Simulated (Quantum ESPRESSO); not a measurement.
# GaN (P6_3mc) in Quantum ESPRESSO: notebook

Runs on GaN. Level: LDA. Tasks: single point, equation of state.

All numbers are computed with Quantum ESPRESSO 7.5; they aren't measurements. Logs are shortened: lines on timing, memory, paths and dates and some standing lists are left out, and cuts for length are marked.

## (1) The structure

The structure is hexagonal, space group P6_3mc (No. 186). Conventional cell: a = 3.212 Å, b = 3.212 Å, c = 10.357 Å, α = 90.00°, β = 90.00°, γ = 120.00°. Around Ga (site symmetry 3m) lie 4 N at 1.95 to 2.00 Å. Around Ga (site symmetry 3m) lie 3 N at 1.94 Å. N (site symmetry 3m) is surrounded by 4 Ga at 1.94 to 2.00 Å. N (site symmetry 3m) has 3 Ga at 1.95 Å as nearest neighbours.

The cell is a database's computed one.

## (2) Single point, LDA, 10.87 Å³/atom

pw.in

```
&CONTROL
  calculation = 'scf'
  prefix = 'pwscf'
  outdir = './tmp'
  pseudo_dir = './pseudo'
  tprnfor = .true.
  tstress = .true.
  disk_io = 'nowf'
/
&SYSTEM
  ibrav = 0
  nat = 8
  ntyp = 2
  ecutwfc = 56
  ecutrho = 448
  nbnd = 62
  occupations = 'smearing'
  smearing = 'fd'
  degauss = 0.00367493
/
&ELECTRONS
  conv_thr = 1.6d-09
  electron_maxstep = 120
  mixing_beta = 0.5
/
ATOMIC_SPECIES
Ga    69.7230 ga_lda_v1.4.uspp.F.UPF
N     14.0070 n_lda_v1.2.uspp.F.UPF
CELL_PARAMETERS angstrom
   3.1459778032    0.0000000000    0.0000000000
  -1.5729889016    2.7244966974    0.0000000000
   0.0000000000    0.0000000000   10.1454165942
ATOMIC_POSITIONS crystal
Ga     0.0000000000    0.0000000000    0.7858680000
Ga     0.6666666667    0.3333333333    0.0373490000
Ga     0.3333333333    0.6666666667    0.5373490000
Ga     0.0000000000    0.0000000000    0.2858680000
N      0.0000000000    0.0000000000    0.0930380000
N      0.6666666667    0.3333333333    0.3437450000
N      0.0000000000    0.0000000000    0.5930380000
N      0.3333333333    0.6666666667    0.8437450000
K_POINTS automatic
10 10 3 0 0 0
```

Potentials or basis: GBRV 1.5 LDA.

Launch:

```
$ OMP_NUM_THREADS=1 mpirun -n 2 pw.x -nk 2 -in pw.in > pw.out
```

pw.out:

```text
This program is part of the open-source Quantum ESPRESSO suite
     for quantum simulation of materials; please cite
[... 6 lines left out ...]
     using ibrav=0 with symmetry is DISCOURAGED, use correct ibrav instead

     K-points division:     npool     =       2
     Subspace diagonalization in iterative solution of the eigenvalue problem:
     a serial algorithm will be used

     G-vector sticks info
     --------------------
     sticks:   dense  smooth     PW     G-vecs:    dense   smooth      PW
     Sum        1075     547    163                93819    33229    5359

     Using Slab Decomposition

     bravais-lattice index     =            0
     lattice parameter (alat)  =       5.9450  a.u.
     unit-cell volume          =     586.8248 (a.u.)^3
     number of atoms/cell      =            8
     number of atomic types    =            2
     number of electrons       =        96.00
     number of Kohn-Sham states=           62
     kinetic-energy cutoff     =      56.0000  Ry
     charge density cutoff     =     448.0000  Ry
     scf convergence threshold =      1.6E-09
     mixing beta               =       0.5000
     number of iterations used =            8  plain     mixing
     Exchange-correlation= SLA  PZ   NOGX NOGC
                           (   1   1   0   0   0   0   0)

     celldm(1)=   5.945036  celldm(2)=   0.000000  celldm(3)=   0.000000
     celldm(4)=   0.000000  celldm(5)=   0.000000  celldm(6)=   0.000000

     crystal axes: (cart. coord. in units of alat)
               a(1) = (   1.000000   0.000000   0.000000 )
               a(2) = (  -0.500000   0.866025   0.000000 )
               a(3) = (   0.000000   0.000000   3.224885 )

     reciprocal axes: (cart. coord. in units 2 pi/alat)
               b(1) = (  1.000000  0.577350 -0.000000 )
               b(2) = (  0.000000  1.154701  0.000000 )
               b(3) = (  0.000000 -0.000000  0.310089 )

     PseudoPot. # 1 for Ga read from file:
     ga_lda_v1.4.uspp.F.UPF
     Pseudo is Ultrasoft + core correction, Zval = 19.0
     Generated by new atomic code, or converted to UPF format
     Using radial grid of  871 points,  6 beta functions with:
                l(1) =   0
                l(2) =   0
                l(3) =   1
                l(4) =   1
                l(5) =   2
                l(6) =   2
     Q(r) pseudized with  8 coefficients,  rinner =    1.250   1.250   1.250
                                                       1.250   1.250

     PseudoPot. # 2 for N  read from file:
     n_lda_v1.2.uspp.F.UPF
     Pseudo is Ultrasoft + core correction, Zval =  5.0
     Generated by new atomic code, or converted to UPF format
     Using radial grid of  729 points,  4 beta functions with:
                l(1) =   0
                l(2) =   0
                l(3) =   1
                l(4) =   1
     Q(r) pseudized with  8 coefficients,  rinner =    0.900   0.900   0.900

     atomic species   valence    mass     pseudopotential
     Ga               19.00    69.72300     Ga( 1.00)
     N                 5.00    14.00700     N ( 1.00)

     12 Sym. Ops. (no inversion) found ( 6 have fractional translation)

   Cartesian axes

     site n.     atom                  positions (alat units)
         1        Ga     tau(   1) = (   0.0000000   0.0000000   2.5343339  )
         2        Ga     tau(   2) = (   0.5000000   0.2886751   0.1204462  )
         3        Ga     tau(   3) = (  -0.0000000   0.5773503   1.7328887  )
         4        Ga     tau(   4) = (   0.0000000   0.0000000   0.9218914  )
         5        N      tau(   5) = (   0.0000000   0.0000000   0.3000368  )
         6        N      tau(   6) = (   0.5000000   0.2886751   1.1085381  )
         7        N      tau(   7) = (   0.0000000   0.0000000   1.9124793  )
         8        N      tau(   8) = (  -0.0000000   0.5773503   2.7209806  )

     number of k points=    28  Fermi-Dirac smearing, width (Ry)=  0.0037
                       cart. coord. in units 2pi/alat
        k(    1) = (   0.0000000   0.0000000   0.0000000), wk =   0.0066667
        k(    2) = (   0.0000000   0.0000000   0.1033629), wk =   0.0133333
        k(    3) = (   0.0000000   0.1154701   0.0000000), wk =   0.0400000
        k(    4) = (   0.0000000   0.1154701   0.1033629), wk =   0.0800000
        k(    5) = (   0.0000000   0.2309401   0.0000000), wk =   0.0400000
        k(    6) = (   0.0000000   0.2309401   0.1033629), wk =   0.0800000
[... 20 lines left out ...]
        k(   27) = (   0.3000000   0.5196152   0.0000000), wk =   0.0400000
        k(   28) = (   0.3000000   0.5196152   0.1033629), wk =   0.0800000

     Dense  grid:    93819 G-vectors     FFT dimensions: (  45,  45, 144)

     Smooth grid:    33229 G-vectors     FFT dimensions: (  30,  30,  96)

     Check: negative core charge=   -0.000001

     Initial potential from superposition of free atoms

     starting charge      92.0000, renormalised to      96.0000
     Starting wfcs are   64 randomized atomic wfcs

     Self-consistent Calculation

     iteration #  1     ecut=    56.00 Ry     beta= 0.50
     Davidson diagonalization with overlap
     ethr =  1.00E-02,  avg # of iterations =  4.2

     total energy              =   -1730.46298188 Ry
     estimated scf accuracy    <      22.06380015 Ry

     iteration #  2     ecut=    56.00 Ry     beta= 0.50
     Davidson diagonalization with overlap
     ethr =  1.00E-02,  avg # of iterations =  2.1
[... 64 lines left out ...]
     total energy              =   -1740.69520589 Ry
     estimated scf accuracy    <          8.2E-09 Ry

     iteration # 12     ecut=    56.00 Ry     beta= 0.50
     Davidson diagonalization with overlap
     ethr =  8.57E-12,  avg # of iterations =  2.0

     End of self-consistent calculation

          k = 0.0000 0.0000 0.0000 (  4131 PWs)   bands (ev):

   -81.6394 -81.6394 -81.4964 -81.4964 -81.4964 -81.4964 -80.8378 -80.8378
   -80.8179 -80.8179 -80.8179 -80.8179  -4.9355  -4.5604  -3.7786  -3.5973
    -2.6576  -2.6576  -2.6537  -2.6537  -2.3977  -2.3977  -2.3962  -2.3910
    -2.3910  -2.3354  -2.0030  -2.0030  -2.0025  -2.0025  -1.6970  -1.6970
    -1.6927  -1.6927  -1.5395  -0.6170   4.4865   7.2096   8.2982  10.3788
    10.3788  10.4213  10.4213  11.2439  11.2439  11.2712  11.2712  11.8217
    13.1254  15.5707  15.6583  15.7455  19.0536  19.8025  20.4751  20.5832
    20.5832  21.3464  21.3464  22.3407  22.3407  22.9709
[... 91 lines left out ...]
   -81.6393 -81.6393 -81.4976 -81.4976 -81.4967 -81.4967 -80.8377 -80.8377
   -80.8192 -80.8192 -80.8183 -80.8183  -4.1234  -4.0957  -3.2732  -3.2674
    -2.5777  -2.5743  -2.5342  -2.5281  -2.4475  -2.4442  -2.3161  -2.3154
    -2.0031  -1.9614  -1.8525  -1.8428  -1.8370  -1.8307  -1.6585  -1.6548
    -1.0880  -0.9685  -0.1319   0.1431   4.4985   4.7827   5.4876   5.7871
     7.5985   8.6194   8.6748   8.8658   9.8870  10.1989  10.2938  10.7264
    14.3540  14.7634  16.4634  16.8059  17.8451  18.2688  19.5389  20.0301
    21.2904  21.6334  21.8252  22.4817  22.5276  23.0277

          k = 0.0000-0.5774 0.0000 (  4152 PWs)   bands (ev):

   -81.6393 -81.6393 -81.4977 -81.4977 -81.4968 -81.4968 -80.8377 -80.8376
   -80.8193 -80.8193 -80.8183 -80.8183  -4.0967  -4.0612  -3.2426  -3.2390
    -2.5801  -2.5801  -2.5345  -2.5203  -2.4413  -2.4277  -2.2964  -2.2963
    -1.9917  -1.9038  -1.8599  -1.8460  -1.8335  -1.8170  -1.6451  -1.6393
    -0.6763  -0.5915  -0.0704   0.2608   3.9222   4.3504   5.1507   5.3157
     7.5048   8.3740   8.9434   9.3274   9.5117   9.7305  10.2207  10.9714
    13.8411  14.3641  16.6703  16.7334  17.7249  18.4679  19.2020  19.8463
    21.0289  21.6070  22.1713  22.2053  23.4967  23.6852

          k = 0.0000-0.5774 0.1034 (  4170 PWs)   bands (ev):

   -81.6393 -81.6393 -81.4977 -81.4977 -81.4968 -81.4968 -80.8376 -80.8376
   -80.8193 -80.8193 -80.8183 -80.8183  -4.0878  -4.0701  -3.2420  -3.2402
    -2.5788  -2.5787  -2.5310  -2.5240  -2.4389  -2.4321  -2.2964  -2.2963
    -1.9723  -1.9292  -1.8544  -1.8483  -1.8292  -1.8210  -1.6438  -1.6409
    -0.6621  -0.6221   0.0211   0.1841   4.0682   4.3232   5.0242   5.1651
     8.0093   8.4698   8.7252   8.9199   9.7638   9.9643  10.0890  10.6054
    14.1960  14.4693  16.4974  16.5917  17.6177  18.1185  19.7127  20.0578
    21.2007  21.8762  21.9900  22.4105  22.5500  23.0387

          k = 0.1000 0.1732 0.0000 (  4119 PWs)   bands (ev):
[... 166 lines left out ...]
   -81.6393 -81.6393 -81.4975 -81.4975 -81.4972 -81.4972 -80.8376 -80.8376
   -80.8190 -80.8190 -80.8188 -80.8188  -4.0412  -4.0193  -3.2163  -3.2132
    -2.5427  -2.5408  -2.4919  -2.4840  -2.4665  -2.4611  -2.3591  -2.3587
    -1.9156  -1.9044  -1.8686  -1.8686  -1.7897  -1.7889  -1.7206  -1.7192
    -0.3215  -0.2960   0.3762   0.4070   4.7758   4.8733   5.2283   5.5773
     6.3218   6.5016   7.5222   7.6744   8.5759   9.4227  10.5759  10.7024
    14.8644  14.9713  18.2132  18.7247  18.7399  19.0818  19.7059  19.8923
    20.7041  20.9671  21.0470  21.2409  23.3698  23.9705

     the Fermi energy is    12.5001 ev

!    total energy              =   -1740.69520589 Ry
     estimated scf accuracy    <          8.3E-11 Ry
     smearing contrib. (-TS)   =      -0.00000000 Ry
     internal energy E=F+TS    =   -1740.69520588 Ry

     The total energy is F=E-TS. E is the sum of the following terms:
     one-electron contribution =   -1312.01561592 Ry
     hartree contribution      =     707.93515007 Ry
     xc contribution           =    -212.92235265 Ry
     ewald contribution        =    -923.69238739 Ry

     convergence has been achieved in  12 iterations

     Forces acting on atoms (cartesian axes, Ry/au):

     atom    1 type  1   force =    -0.00000000   -0.00000000   -0.00031891
     atom    2 type  1   force =     0.00000000   -0.00000000   -0.01326285
     atom    3 type  1   force =     0.00000000    0.00000000   -0.01326285
     atom    4 type  1   force =    -0.00000000   -0.00000000   -0.00031891
     atom    5 type  2   force =    -0.00000000   -0.00000000   -0.00674811
     atom    6 type  2   force =     0.00000000    0.00000000    0.02032987
     atom    7 type  2   force =    -0.00000000   -0.00000000   -0.00674811
     atom    8 type  2   force =     0.00000000   -0.00000000    0.02032987

     Total force =     0.035633     Total SCF correction =     0.000021

     Computing stress (Cartesian axis) and pressure

          total   stress  (Ry/bohr**3)                   (kbar)     P=        3.67
  -0.00011139  -0.00000000  -0.00000000          -16.39       -0.00       -0.00
  -0.00000000  -0.00011139  -0.00000000           -0.00      -16.39       -0.00
  -0.00000000  -0.00000000   0.00029757           -0.00       -0.00       43.77

=------------------------------------------------------------------------------=
   JOB DONE.
=------------------------------------------------------------------------------=
```

Wall time 48 s (2 MPI ranks of AMD EPYC 9R45 (Zen 5), shared host); peak memory 0.64 GiB.

Results:

| Item | Value |
| --- | --- |
| Free energy | -23683.3648 eV |
| Pressure | 0.4 GPa |
| Largest force | 0.523 eV/Å |
| Band gap on the k mesh | 1.30 eV, direct |

## (3) Single point, LDA, 11.10 Å³/atom

pw.in, as its differences from that of step 2:

```diff
@@ -29,5 +29,5 @@
 CELL_PARAMETERS angstrom
-   3.1459778032    0.0000000000    0.0000000000
-  -1.5729889016    2.7244966974    0.0000000000
-   0.0000000000    0.0000000000   10.1454165942
+   3.1681333064    0.0000000000    0.0000000000
+  -1.5840666532    2.7436839260    0.0000000000
+   0.0000000000    0.0000000000   10.2168655440
 ATOMIC_POSITIONS crystal
```

Potentials or basis: GBRV 1.5 LDA.

Launch:

```
$ OMP_NUM_THREADS=1 mpirun -n 2 pw.x -nk 2 -in pw.in > pw.out
```

Wall time 49 s (2 MPI ranks of AMD EPYC 9R45 (Zen 5), shared host); peak memory 0.64 GiB.

Results (log left out):

- Free energy: -23683.3478 eV
- Pressure: -3.7 GPa
- Largest force: 0.374 eV/Å
- Band gap on the k mesh: 1.14 eV, direct

## (4) Single point, LDA, 11.33 Å³/atom

pw.in, as its differences from that of step 3:

```diff
@@ -29,5 +29,5 @@
 CELL_PARAMETERS angstrom
-   3.1681333064    0.0000000000    0.0000000000
-  -1.5840666532    2.7436839260    0.0000000000
-   0.0000000000    0.0000000000   10.2168655440
+   3.1899831921    0.0000000000    0.0000000000
+  -1.5949915960    2.7626064820    0.0000000000
+   0.0000000000    0.0000000000   10.2873289123
 ATOMIC_POSITIONS crystal
```

Launch:

```
$ OMP_NUM_THREADS=1 mpirun -n 2 pw.x -nk 2 -in pw.in > pw.out
```

It took 49 s on 2 MPI ranks of AMD EPYC 9R45 (Zen 5), shared host; peak memory 0.64 GiB.

Results (log left out):

| Property | Result |
| --- | --- |
| Free energy | -23683.2868 eV |
| Pressure | -7.3 GPa |
| Largest force | 0.236 eV/Å |
| Band gap on the k mesh | 0.99 eV, direct |

## (5) Single point, LDA, 11.56 Å³/atom

pw.in, as its differences from that of step 4:

```diff
@@ -29,5 +29,5 @@
 CELL_PARAMETERS angstrom
-   3.1899831921    0.0000000000    0.0000000000
-  -1.5949915960    2.7626064820    0.0000000000
-   0.0000000000    0.0000000000   10.2873289123
+   3.2115377864    0.0000000000    0.0000000000
+  -1.6057688932    2.7812733083    0.0000000000
+   0.0000000000    0.0000000000   10.3568400000
 ATOMIC_POSITIONS crystal
```

Launch:

```
$ OMP_NUM_THREADS=1 mpirun -n 2 pw.x -nk 2 -in pw.in > pw.out
```

It took 48 s on 2 MPI ranks of AMD EPYC 9R45 (Zen 5), shared host; peak memory 0.66 GiB.

The run converged. Its results:

```yaml
Free_energy: -23683.1865 eV
Pressure: -10.5 GPa
Largest_force: 0.223 eV/Å
Band_gap_on_the_k_mesh: 0.84 eV, direct
```

## (6) Single point, LDA, 11.79 Å³/atom

pw.in, as its differences from that of step 5:

```diff
@@ -29,5 +29,5 @@
 CELL_PARAMETERS angstrom
-   3.2115377864    0.0000000000    0.0000000000
-  -1.6057688932    2.7812733083    0.0000000000
-   0.0000000000    0.0000000000   10.3568400000
+   3.2328068684    0.0000000000    0.0000000000
+  -1.6164034342    2.7996928736    0.0000000000
+   0.0000000000    0.0000000000   10.4254303433
 ATOMIC_POSITIONS crystal
```

Potentials or basis: GBRV 1.5 LDA.

Launch:

```
$ OMP_NUM_THREADS=1 mpirun -n 2 pw.x -nk 2 -in pw.in > pw.out
```

Run time: 46 s. Hardware: 2 MPI ranks of AMD EPYC 9R45 (Zen 5), shared host; peak memory 0.68 GiB.

The run converged. Its results:

```
Free energy            : -23683.0510 eV
Pressure               : -13.3 GPa
Largest force          : 0.236 eV/Å
Band gap on the k mesh : 0.69 eV, direct
```

## (7) Single point, LDA, 12.03 Å³/atom

pw.in, as its differences from that of step 6:

```diff
@@ -29,5 +29,5 @@
 CELL_PARAMETERS angstrom
-   3.2328068684    0.0000000000    0.0000000000
-  -1.6164034342    2.7996928736    0.0000000000
-   0.0000000000    0.0000000000   10.4254303433
+   3.2537997090    0.0000000000    0.0000000000
+  -1.6268998545    2.8178732069    0.0000000000
+   0.0000000000    0.0000000000   10.4931298399
 ATOMIC_POSITIONS crystal
```

Launch:

```
$ OMP_NUM_THREADS=1 mpirun -n 2 pw.x -nk 2 -in pw.in > pw.out
```

Wall time 47 s (2 MPI ranks of AMD EPYC 9R45 (Zen 5), shared host); peak memory 0.68 GiB.

The run converged. Its results:

| Property | Result |
| --- | --- |
| Free energy | -23682.8845 eV |
| Pressure | -15.9 GPa |
| Largest force | 0.287 eV/Å |
| Band gap on the k mesh | 0.55 eV, direct |

## (8) Single point, LDA, 12.26 Å³/atom

pw.in, as its differences from that of step 7:

```diff
@@ -29,5 +29,5 @@
 CELL_PARAMETERS angstrom
-   3.2537997090    0.0000000000    0.0000000000
-  -1.6268998545    2.8178732069    0.0000000000
-   0.0000000000    0.0000000000   10.4931298399
+   3.2745251067    0.0000000000    0.0000000000
+  -1.6372625534    2.8358219278    0.0000000000
+   0.0000000000    0.0000000000   10.5599668638
 ATOMIC_POSITIONS crystal
```

Launch:

```
$ OMP_NUM_THREADS=1 mpirun -n 2 pw.x -nk 2 -in pw.in > pw.out
```

It took 47 s on 2 MPI ranks of AMD EPYC 9R45 (Zen 5), shared host; peak memory 0.7 GiB.

The run converged. Its results:

* Free energy: -23682.6905 eV
* Pressure: -18.1 GPa
* Largest force: 0.386 eV/Å
* Band gap on the k mesh: 0.42 eV, direct

## (9) Equation of state, LDA

Potentials or basis: GBRV 1.5 LDA.

No new run: the results of the series are fitted here.

What came out:

| Property | Result |
| --- | --- |
| Equilibrium volume | 10.90 Å³/atom (rough: see the caveat) |
| Bulk modulus at fixed shape and positions | 199 GPa (rough) |

Energy against volume, from the lowest point:
| volume (Å³/atom) | energy (meV/atom) |
| --- | --- |
| 10.870 | 0.00 |
| 11.101 | 2.12 |
| 11.332 | 9.75 |
| 11.564 | 22.29 |
| 11.795 | 39.22 |
| 12.026 | 60.04 |
| 12.257 | 84.29 |

Caveat: the minimum lies near or beyond the end of the volumes run; the cell was scaled at fixed shape and fractional positions, which overstates the stiffness of a crystal with free parameters, most of all of layers and chains.
